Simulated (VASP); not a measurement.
## AlP: band structure with TB-mBJ

**Experimental background.**

A printed reference work, data compilation reports, for a bulk crystal of AlP at 4.2 K: band gap 2.505 eV (indirect).

Crystal: AlP.

```xyz
2
Lattice="0.0000 2.7255 2.7255 2.7255 0.0000 2.7255 2.7255 2.7255 0.0000" Properties=species:S:1:pos:R:3 pbc="T T T"
P     4.0882    4.0882    4.0882
Al    0.0000    0.0000    0.0000
```

| Quantity | Value |
| --- | --- |
| Program | VASP 6.6.1 |
| Task | band structure |
| Functional | TB-mBJ |
| Potentials or basis | VASP PAW PBE potentials, release 64 (P, Al) |
| Cutoff | 520 eV |
| k mesh | 8 × 8 × 8 |
| Occupations | gaussian, width 0.02 eV |
| Spin | no spin polarisation |
| Ladder | gaps |
| Further INCAR settings | ALGO = Normal; EDIFF = 1e-07 |

```yaml
Band_gap_on_the_k_mesh: 2.39 eV, indirect (least direct gap 4.31 eV)
Band_gap_along_the_path: 2.39 eV, indirect (least direct gap 4.31 eV)
```

Levels at the corners of the path, in eV from the valence-band top:
| point | band 1 | band 2 | band 3 | band 4 | band 5 | band 6 | band 7 | band 8 |
| --- | --- | --- | --- | --- | --- | --- | --- | --- |
| Γ | -11.37 | 0.00 | 0.00 | 0.00 | 4.31 | 5.23 | 5.23 | 5.23 |
| X | -9.09 | -5.10 | -2.01 | -2.01 | 2.39 | 3.18 | 12.16 | 12.17 |
| X | -9.09 | -5.10 | -2.01 | -2.01 | 2.39 | 3.18 | 12.16 | 12.16 |
| W | -9.04 | -4.72 | -2.98 | -2.60 | 4.99 | 6.68 | 6.74 | 7.21 |
| W | -9.04 | -4.72 | -2.98 | -2.60 | 4.99 | 6.68 | 6.74 | 7.21 |
| K | -9.12 | -4.82 | -3.20 | -1.65 | 3.21 | 5.78 | 9.27 | 9.42 |
| K | -9.12 | -4.82 | -3.20 | -1.65 | 3.21 | 5.78 | 9.27 | 9.42 |
| Γ | -11.37 | 0.00 | 0.00 | 0.00 | 4.31 | 5.23 | 5.23 | 5.23 |
| Γ | -11.37 | 0.00 | 0.00 | 0.00 | 4.31 | 5.23 | 5.23 | 5.23 |
| L | -9.74 | -5.28 | -0.74 | -0.74 | 3.60 | 5.53 | 5.53 | 9.28 |
| L | -9.74 | -5.28 | -0.74 | -0.74 | 3.60 | 5.53 | 5.53 | 9.28 |
| U | -9.12 | -4.82 | -3.20 | -1.65 | 3.21 | 5.78 | 9.27 | 9.42 |
| U | -9.12 | -4.82 | -3.20 | -1.65 | 3.21 | 5.78 | 9.27 | 9.42 |
| W | -9.04 | -4.72 | -2.98 | -2.60 | 4.99 | 6.68 | 6.74 | 7.21 |
| W | -9.04 | -4.72 | -2.98 | -2.60 | 4.99 | 6.68 | 6.74 | 7.21 |
| L | -9.74 | -5.28 | -0.74 | -0.74 | 3.60 | 5.53 | 5.53 | 9.28 |
| L | -9.74 | -5.28 | -0.74 | -0.74 | 3.60 | 5.53 | 5.53 | 9.28 |
| K | -9.12 | -4.82 | -3.20 | -1.65 | 3.21 | 5.78 | 9.27 | 9.42 |
| U | -9.12 | -4.82 | -3.20 | -1.65 | 3.21 | 5.78 | 9.27 | 9.42 |
| X | -9.09 | -5.10 | -2.01 | -2.01 | 2.39 | 3.18 | 12.16 | 12.17 |

Run time: 34 s on 1 thread of AMD EPYC 9R45 96-Core Processor (Zen 5), on a shared host, peak memory 0.15 GiB.

A measured gap of AlP is 2.505 eV (indirect; 4.2 K; a printed reference work, data compilation); the calculated 2.39 eV misses it by -0.11 eV. The value is that of TB-mBJ, without temperature or zero-point motion.
